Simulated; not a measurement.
## Cu2Sb: strain energy, fitted

Cu2Sb, P4/nmm, a = 3.958 Å, c = 6.042 Å. The structure is a COD entry; whether it is the stable form wasn't checked. The program: PBEsol, PAW, 420 eV, Γ-centred 10×10×6 mesh on 6 atoms, Gaussian smearing 0.10 eV; no spin polarisation. Series: shear of c along a, cell held, atoms relaxed; x is the strain in per cent (engineering shear). y is the free energy over the unstrained cell, V0 = 15.773 Å³/atom. Symmetry makes y even in x.

| x (%) | y (meV/atom) |
| --- | --- |
| 0.0 | 0.00 |
| 1.5 | ? |
| 3.0 | 1.95 |
| 4.5 | 4.37 |
| 6.0 | 7.69 |
| 9.0 | 16.86 |

**Question.** Fit y = c2 x² + c4 x⁴ to the other rows, turn c2 into a modulus, and predict the missing energy.

**Answer.** Least squares on the rows shown. y = 0.21808 x² − 0.00012268 x⁴. In eV per unit strain² c2 is 2.181; this is the shear stiffness (E = ½ C V0 γ²): 2 × 2.181 × 160.2 / (15.773) = 44 GPa. At x = 1.5 the fit asked for gives 0.49 meV/atom. The run gave 0.49 meV/atom, the same to the digits shown.

Wall time of the runs with 6 atoms in the input, where recorded: PBEsol single point, 37 s on one thread of Arm Neoverse V1; PBEsol relaxation (5 runs), 3.5 to 5.8 min each on one thread of Arm Neoverse V2. The times give a sense of scale, and aren't a controlled comparison. The hosts were shared, and the program was a development build.
